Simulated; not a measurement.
# ZrGeTe: a Ge atom hops into a vacancy

One Ge atom is taken out of a 2×2×1 supercell of ZrGeTe. How high is the barrier for its neighbour Ge18, 2.73 Å away, to move into the hole? The program relaxes both ends, then the band.

Program: an electronic-structure code. Level of theory: DFT PBE, plane waves, PAW, scalar-relativistic, no spin polarisation. These are calculated values, not measurements.

### Step 1. The structure to begin with

The cell holds 23 atoms (Ge7Te8Zr8): a = 7.749 Å, b = 7.749 Å, c = 8.700 Å, α = 90.00°, β = 90.00°, γ = 90.00°.

The empty site lies at (3.89, 3.87, -0.02) Å, and Ge18 starts at (5.82, 1.94, 0.00) Å. All atoms were shaken by about 0.02 Å to break the symmetry.

Its coordinates follow in the input file.

### Step 2. Relaxing the ends and the band

crystal.atoms is the first end and neb.final_atoms the second, which differs in Ge18 alone.

File input.yaml:

```yaml
crystal:
  lattice:
    - [7.748954, 0.0, 0.0]
    - [0.0, 7.748954, 0.0]
    - [0.0, 0.0, 8.699869]
  atoms:
    - { symbol: Zr, position: [-0.00330447, 0.25285713, 0.24263789] }
    - { symbol: Zr, position: [0.24735457, -0.00392003, 0.75669122] }
    - { symbol: Te, position: [0.00297009, 0.25240446, 0.62368384] }
    - { symbol: Te, position: [0.2528565, -0.00068798, 0.37954732] }
    - { symbol: Ge, position: [0.00249815, 0.00177725, -0.00228023] }
    - { symbol: Ge, position: [0.25204383, 0.25334384, -0.00147467] }
    - { symbol: Zr, position: [-0.00218775, 0.74850955, 0.24241483] }
    - { symbol: Zr, position: [0.25202244, 0.49348459, 0.75466492] }
    - { symbol: Te, position: [-0.00215417, 0.75092268, 0.62711872] }
    - { symbol: Te, position: [0.24610083, 0.49786516, 0.38040626] }
    - { symbol: Ge, position: [-0.00010549, 0.49799164, -0.00282193] }
    - { symbol: Ge, position: [0.2520241, 0.75061638, -0.00200665] }
    - { symbol: Zr, position: [0.49679165, 0.24989369, 0.24593442] }
    - { symbol: Zr, position: [0.75118232, -0.00071101, 0.75279803] }
    - { symbol: Te, position: [0.5001492, 0.25162111, 0.6246419] }
    - { symbol: Te, position: [0.75150564, 0.00017536, 0.37747376] }
    - { symbol: Ge, position: [0.50051749, -0.00032795, 0.00295683] }
    - { symbol: Ge, position: [0.75095619, 0.24988149, -0.00027876] }
    - { symbol: Zr, position: [0.49871513, 0.74604806, 0.24088782] }
    - { symbol: Zr, position: [0.74759975, 0.50237485, 0.75775415] }
    - { symbol: Te, position: [0.49734211, 0.74816867, 0.62171097] }
    - { symbol: Te, position: [0.74917925, 0.49800678, 0.37514502] }
    - { symbol: Ge, position: [0.74390028, 0.74852117, -0.00641953] }
kpoints:
  mp_grid: { grid: [2, 2, 2] }
magnetization:
  spin_polarized: false
scf:
  occupations: { method: fermi_dirac, width: 0.05 }
hamiltonian:
  pseudopotentials: { kind: paw }
  xc: pbe
basis:
  ecutwfc: 420
neb:
  images: 3
  relax_end_points: true
  climbing: true
  f_tol: 0.05
  max_iterations: 40
  order_check: false
  final_atoms:
    - { symbol: Zr, position: [-0.00330447, 0.25285713, 0.24263789] }
    - { symbol: Zr, position: [0.24735457, -0.00392003, 0.75669122] }
    - { symbol: Te, position: [0.00297009, 0.25240446, 0.62368384] }
    - { symbol: Te, position: [0.2528565, -0.00068798, 0.37954732] }
    - { symbol: Ge, position: [0.00249815, 0.00177725, -0.00228023] }
    - { symbol: Ge, position: [0.25204383, 0.25334384, -0.00147467] }
    - { symbol: Zr, position: [-0.00218775, 0.74850955, 0.24241483] }
    - { symbol: Zr, position: [0.25202244, 0.49348459, 0.75466492] }
    - { symbol: Te, position: [-0.00215417, 0.75092268, 0.62711872] }
    - { symbol: Te, position: [0.24610083, 0.49786516, 0.38040626] }
    - { symbol: Ge, position: [-0.00010549, 0.49799164, -0.00282193] }
    - { symbol: Ge, position: [0.2520241, 0.75061638, -0.00200665] }
    - { symbol: Zr, position: [0.49679165, 0.24989369, 0.24593442] }
    - { symbol: Zr, position: [0.75118232, -0.00071101, 0.75279803] }
    - { symbol: Te, position: [0.5001492, 0.25162111, 0.6246419] }
    - { symbol: Te, position: [0.75150564, 0.00017536, 0.37747376] }
    - { symbol: Ge, position: [0.50051749, -0.00032795, 0.00295683] }
    - { symbol: Ge, position: [0.50145442, 0.49929139, -0.0021706] }
    - { symbol: Zr, position: [0.49871513, 0.74604806, 0.24088782] }
    - { symbol: Zr, position: [0.74759975, 0.50237485, 0.75775415] }
    - { symbol: Te, position: [0.49734211, 0.74816867, 0.62171097] }
    - { symbol: Te, position: [0.74917925, 0.49800678, 0.37514502] }
    - { symbol: Ge, position: [0.74390028, 0.74852117, -0.00641953] }
```

Launch:

```sh
> dft run input.yaml --threads 4 --pin off --max-ram 8192MiB --backend cpu --events-out ev --progress --plain --runs-dir out
```

Log, cut to the lines that bear on the results:

```text
Warning: neb: disabling space-group detection — the band's intermediate images generally break the endpoint symmetry, so no spatial operation reduces the k-mesh or symmetrises the density, except that a semilocal band can use its path's symmetry ahead of convergence; time reversal is [...]
Warning: RAYON_NUM_THREADS=4 ignored (pool sized by the plan → 4); use --threads N
[...]
Pseudopotentials: kind: paw
Pseudopotential: Zr, paw, valence charge 12, recommended cutoff 420 eV (normal), Zr.paw
Pseudopotential: Te, paw, valence charge 16, recommended cutoff 420 eV (normal), Te.paw
Pseudopotential: Ge, paw, valence charge 14, recommended cutoff 420 eV (normal), Ge.paw
Functional definition: PBE
[...]
parallel-image band execution: 3 concurrent image workers
NEB image 0
Crystal: 23 atoms, lattice volume = 522.395 Å³
Basis set: ecut = 420 eV, 10193 PW (Γ), exchange–correlation on 108×108×120 points (8 copies of the dense FFT grid, shifted against one another)
Bands: 194, of which v1, the nominal top of the filled ones, is band 161 counted from 1 (160 counted from 0)
Symmetry: 1 space group operations
k-points: 8
[...]
SCF iter   1: F=—  HF=-119391.923410 eV  |F-HF|=—  |Δ(HF+E_count)|=         —  Δρ=3.72e-3  dr2=1.00e-1  ethr=1.77e-3  ⟨swp⟩=6.0  Hψ=6196  notcnv=0  defer=41
[...]
NSCF: frozen V_eff on 8 k-points
NEB image 4
[...]
NSCF: frozen V_eff on 8 k-points
NEB end point (image 0): max|allowed force component| = 5.341e-1 eV/Å (the criterion of neb.relax_end_points is 1.000e-2)
NEB end point (image 4): max|allowed force component| = 6.557e-1 eV/Å (the criterion of neb.relax_end_points is 1.000e-2)
NEB image 0, for its relaxation
[...]
NEB image 0, for its relaxation
[...]
NEB image 0, for its relaxation
SCF iter   1: F=—  HF=-119392.319681 eV  |F-HF|=—  |Δ(HF+E_count)|=         —  Δρ=5.71e-3  dr2=6.03e-1  ethr=1.23e-3  ⟨swp⟩=5.4  Hψ=3898  notcnv=0  defer=45
```

### Step 3. The output, continued

The log, continued, cut to the lines that bear on the results:

```text
[...]
SCF iter   2: F=—  HF=-119392.254724 eV  |F-HF|=—  |Δ(HF+E_count)|=   6.50e-2  Δρ=3.47e-3  dr2=2.87e-1  ethr=1.87e-4  ⟨swp⟩=2.0  Hψ=1852  notcnv=0  defer=124
[...]
NEB image 0, for its relaxation
[...]
NEB image 0, for its relaxation
[...]
NEB image 0
[...]
NSCF: frozen V_eff on 8 k-points
NEB end point (image 0): relaxed in 42 SCF iterations, 0.274829 eV lower, largest move of an atom 0.143 Å; not tested for a saddle point
NEB image 4, for its relaxation
[...]
NEB image 4, for its relaxation
[...]
NEB image 4, for its relaxation
[...]
NEB image 4, for its relaxation
[...]
NEB image 4, for its relaxation
[...]
SCF iter   2: F=—  HF=-119392.206012 eV  |F-HF|=—  |Δ(HF+E_count)|=   5.35e-5  Δρ=1.09e-4  dr2=4.16e-4  ethr=2.52e-7  ⟨swp⟩=1.0  Hψ=1792  notcnv=0  defer=141
```

### Step 4. More of the same log

The log, continued, cut to the lines that bear on the results:

```text
SCF iter   3: F=—  HF=-119392.205952 eV  |F-HF|=—  |Δ(HF+E_count)|=   6.07e-5  Δρ=3.15e-5  dr2=1.40e-5  ethr=1.29e-7  ⟨swp⟩=2.0  Hψ=1702  notcnv=0  defer=141
[...]
NEB image 4
[...]
NSCF: frozen V_eff on 8 k-points
NEB end point (image 4): relaxed in 41 SCF iterations, 0.264380 eV lower, largest move of an atom 0.110 Å; not tested for a saddle point
NEB image 1
[...]
NEB image 2
[...]
NEB image 3
[...]
SCF iter   9: F=-119391.707074 eV  HF=-119391.707074 eV  |F-HF|=4.36e-8  |Δ(HF+E_count)|=   2.55e-8  Δρ=2.15e-6  dr2=3.96e-8  ethr=3.11e-11  ⟨swp⟩=4.0  Hψ=5078  notcnv=0
[...]
NEB iter   1: max|band force component| = 1.289e0 eV/Å  barrier→ = 0.9774 eV  barrier← = 0.9774 eV  Δτ_max = 0.2000 Å  (57 SCF iters)
[...]
NEB iter   3: max|band force component| = 1.108e-1 eV/Å  barrier→ = 0.7687 eV  barrier← = 0.7687 eV  CI = image 2  Δτ_max = 0.0168 Å  (25 SCF iters)
[...]
    - { symbol: Zr, position: [0.48957163074031934, 0.23958519613547585, 0.25115122385028443] }
    - { symbol: Zr, position: [0.7503574052230725, -0.0011976951488757328, 0.7584005264004551] }
    - { symbol: Te, position: [0.5034744285931151, 0.25348702103758153, 0.6297310731548127] }
    - { symbol: Te, position: [0.7482565484403405, -0.0007962163062191586, 0.37219304722436114] }
    - { symbol: Ge, position: [0.5048701724569248, 0.00021121338757970287, 2.475362333738562e-5] }
    - { symbol: Ge, position: [0.624488255418883, 0.37450036533157266, -0.00042428748698685744] }
    - { symbol: Zr, position: [0.4986175115151653, 0.7501995837465847, 0.24075131020299897] }
    - { symbol: Zr, position: [0.7594028047543225, 0.5094163525557351, 0.7479997740777765] }
    - { symbol: Te, position: [0.5007189830103984, 0.7497990162128119, 0.6269573695843123] }
    - { symbol: Te, position: [0.7455007328736548, 0.49551387239492545, 0.36941984510299297] }
    - { symbol: Ge, position: [0.74410418997688, 0.7487908331059525, -0.0008744568113991514] }
```

Run time: 8.1 min. Hardware: 4 threads of Arm Neoverse V1, shared host; peak memory 3.8 GiB.

### Step 5. The band, image by image

Images 0 and 4 are the ends. Energies count from image 0; the path length is the program's own measure over all atoms.

| image | path (Å) | energy (eV) | Ge12–Ge18 (Å) | Ge5–Ge18 (Å) | Ge18–Ge23 (Å) | Ge6–Ge18 (Å) | Ge18 x y z (Å) | band force (eV/Å) |
| --- | --- | --- | --- | --- | --- | --- | --- | --- |
| 0 | 0.000 | 0.0000 | 5.38 | 2.79 | 3.80 | 3.80 | 5.77 1.97 0.00 | - |
| 1 | 0.666 | 0.3890 | 4.77 | 3.45 | 3.40 | 3.40 | 5.31 2.43 0.00 | 0.029 |
| 2* | 1.332 | 0.7626 | 4.11 | 4.11 | 3.04 | 3.04 | 4.84 2.90 0.00 | 0.040 |
| 3 | 1.998 | 0.3890 | 3.45 | 4.77 | 2.80 | 2.80 | 4.36 3.38 0.00 | 0.029 |
| 4 | 2.665 | 0.0000 | 2.79 | 5.38 | 2.74 | 2.74 | 3.91 3.84 0.00 | - |

The star marks the climbing image.

image, energy (eV) and a bar:
```
        0      0.000 
        1      0.389 ###############
        2      0.763 ##############################
        3      0.389 ###############
        4      0.000
```

The top of the band by iteration:

```csv
iteration,highest image above image 0 (eV),largest band force (eV/Å)
1,0.9774,1.289
2,0.8947,0.547
3,0.7687,0.111
4,0.7626,0.040
```

The band as a trajectory file:

```xyz
23
Lattice="7.749 0.000 0.000 0.000 7.749 0.000 0.000 0.000 8.700" Properties=species:S:1:pos:R:3 pbc="T T T" image=0 dE=0.0000
Zr   -0.004    1.929    2.145
Zr    1.929   -0.004    6.548
Te   -0.004    1.947    5.394
Te    1.947   -0.004    3.300
Ge   -0.004   -0.004   -0.003
Ge    1.968    1.969   -0.003
Zr   -0.004    5.812    2.145
Zr    1.872    3.871    6.609
Te   -0.004    5.794    5.394
Te    1.978    3.871    3.186
Ge   -0.004    3.871    0.040
Ge    1.968    5.773   -0.003
Zr    3.870    1.872    2.085
Zr    5.812   -0.004    6.548
Te    3.871    1.978    5.507
Te    5.794   -0.004    3.299
Ge    3.871   -0.004   -0.046
Ge    5.773    1.969   -0.003
Zr    3.870    5.869    2.084
Zr    5.869    3.871    6.609
Te    3.871    5.763    5.508
Te    5.763    3.871    3.186
Ge    5.773    5.773   -0.003
23
Lattice="7.749 0.000 0.000 0.000 7.749 0.000 0.000 0.000 8.700" Properties=species:S:1:pos:R:3 pbc="T T T" image=1 dE=0.3890
Zr   -0.023    1.932    2.112
Zr    1.952    0.013    6.560
Te    0.004    1.939    5.422
Te    1.916   -0.035    3.297
Ge    0.002   -0.009   -0.003
Ge    1.951    1.960    0.007
Zr   -0.021    5.789    2.133
Zr    1.894    3.875    6.602
Te    0.027    5.825    5.396
Te    1.947    3.864    3.213
Ge   -0.011    3.833    0.011
Ge    1.939    5.802   -0.004
Zr    3.817    1.860    2.166
Zr    5.809    0.015    6.580
Te    3.888    1.970    5.479
Te    5.802   -0.012    3.271
Ge    3.908    0.003   -0.018
Ge    5.314    2.427   -0.004
Zr    3.866    5.847    2.091
Zr    5.881    3.924    6.527
Te    3.878    5.794    5.480
Te    5.771    3.853    3.213
Ge    5.781    5.791   -0.014
23
Lattice="7.749 0.000 0.000 0.000 7.749 0.000 0.000 0.000 8.700" Properties=species:S:1:pos:R:3 pbc="T T T" image=2 dE=0.7626
Zr    0.001    1.927    2.095
Zr    1.957    0.020    6.562
Te   -0.002    1.943    5.454
Te    1.899   -0.038    3.299
Ge   -0.001   -0.007   -0.004
Ge    1.939    1.975    0.000
Zr   -0.028    5.784    2.131
Zr    1.928    3.877    6.598
Te    0.031    5.842    5.394
Te    1.931    3.861    3.238
Ge   -0.009    3.829   -0.008
Ge    1.930    5.811   -0.004
Zr    3.794    1.857    2.185
Zr    5.814   -0.009    6.598
Te    3.901    1.964    5.479
Te    5.798   -0.006    3.238
Ge    3.912    0.002    0.000
Ge    4.839    2.902   -0.004
Zr    3.864    5.813    2.095
Zr    5.885    3.947    6.508
Te    3.880    5.810    5.454
Te    5.777    3.840    3.214
Ge    5.766    5.802   -0.008
23
Lattice="7.749 0.000 0.000 0.000 7.749 0.000 0.000 0.000 8.700" Properties=species:S:1:pos:R:3 pbc="T T T" image=3 dE=0.3890
Zr    0.035    1.929    2.090
Zr    1.951    0.015    6.559
Te   -0.018    1.940    5.479
Te    1.902   -0.021    3.296
Ge   -0.009    0.002   -0.004
Ge    1.940    1.970   -0.018
Zr   -0.022    5.791    2.133
Zr    1.952    3.872    6.580
Te    0.014    5.839    5.396
Te    1.925    3.865    3.271
Ge   -0.021    3.844   -0.014
Ge    1.928    5.813   -0.004
Zr    3.798    1.880    2.166
Zr    5.812   -0.043    6.602
Te    3.907    1.951    5.479
Te    5.801    0.010    3.213
Ge    3.898    0.013    0.006
Ge    4.364    3.377   -0.004
Zr    3.869    5.789    2.112
Zr    5.861    3.944    6.526
Te    3.876    5.816    5.421
Te    5.790    3.834    3.213
Ge    5.771    5.801    0.010
23
Lattice="7.749 0.000 0.000 0.000 7.749 0.000 0.000 0.000 8.700" Properties=species:S:1:pos:R:3 pbc="T T T" image=4 dE=0.0000
Zr    0.057    1.933    2.083
Zr    1.933   -0.008    6.547
Te   -0.048    1.933    5.507
Te    1.933    0.010    3.298
Ge   -0.039    0.031   -0.004
Ge    1.933    1.933   -0.047
Zr    0.000    5.808    2.144
Zr    1.933    3.874    6.547
Te   -0.017    5.808    5.393
Te    1.933    3.857    3.298
Ge   -0.039    3.835   -0.004
Ge    1.933    5.808   -0.004
Zr    3.810    1.933    2.084
Zr    5.808   -0.065    6.608
Te    3.915    1.933    5.507
Te    5.808    0.040    3.185
Ge    3.906    0.031   -0.004
Ge    3.906    3.835   -0.004
Zr    3.867    5.808    2.144
Zr    5.808    3.932    6.608
Te    3.884    5.808    5.393
Te    5.808    3.826    3.185
Ge    5.808    5.808    0.039
```

### Step 6. Summary of results

| quantity | value |
| --- | --- |
| relaxation of the ends | 0.275 eV lower, moves up to 0.14 Å; 0.264 eV lower, moves up to 0.11 Å |
| barrier forwards | 0.76 eV |
| barrier backwards | 0.76 eV |
| second end relative to first | 0.000 eV |
| highest image | 2 of 0 to 4, climbing |
| band iterations | 4 |

**Reading.** The barrier from the first end is 0.76 eV, 29 times kT at 300 K, which at an assumed attempt frequency of 10^13 s⁻¹ means a rate near 10^0 s⁻¹. The ends differ by 1 meV at most. The input switches the test of curvatures off, so the top was not shown to be a first-order saddle. The top still moved by 6 meV in the last iteration, which bounds the digits to trust. The cell of 23 atoms is small, so the barrier is not converged with size.
